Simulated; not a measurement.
InGaAs2: a faulty run and its cure

Intended: InGaAs2, r2SCAN, plane waves and PAW. The input:

```yaml
crystal:
  lattice:
    - [2.1144150349, 1.2207580896, 6.9005105933]
    - [-2.1144150349, 1.2207580896, 6.9005105933]
    - [0.0, -2.4415161791, 6.9005105933]
  atoms:
    - { symbol: In, position: [0.624858, 0.624858, 0.624858] }
    - { symbol: Ga, position: [0.124789, 0.124789, 0.124789] }
    - { symbol: As, position: [0.00475, 0.00475, 0.00475] }
    - { symbol: As, position: [0.495604, 0.495604, 0.495604] }
basis:
  ecutwfc: 500
kpoints:
  mp_grid: { grid: [12, 12, 12] }
hamiltonian:
  xc: r2scan
scf:
  occupations: { method: gaussian, width: 0.1 }
output:
  forces: true
  stress: true
  eigenvalues: true
magnetization:
  spin_orbit: true
```

Command:

```bash
dft run input.yaml --threads 1 --pin off --max-ram 2560MiB --backend cpu --events-out ev --progress --plain --runs-dir out
```

From the log:

```text
Error: inconsistent input (magnetization.spin_orbit, magnetization.noncollinear): true requires noncollinear: true — spin–orbit coupling acts on 2-spinor wavefunctions; set both flags
```

Problem. What is the cause?
A. Plain mixing at a large step in a long cell
B. Spin-orbit coupling without non-collinear spin
C. Two atoms' positions swapped
D. An atom left out of the cell, with fixed occupations
E. An SCF threshold too tight for the iterations allowed

Solution. B. The coupling acts on two-component spinors. The cure is the spin-orbit key removed, as no coupling was intended (to keep it, non-collinear spin must be switched on).

Mended input, as a difference:

```diff
-magnetization:
-  spin_orbit: true
```

Result of the mended run: a largest force of 0.070 eV/Å, a pressure of -2.37 GPa.

The mended run took 5.8 min on 1 thread of Intel(R) Xeon(R) Processor @ 2.50GHz (Skylake/Cascade Lake) (shared host), peak memory 1 GiB.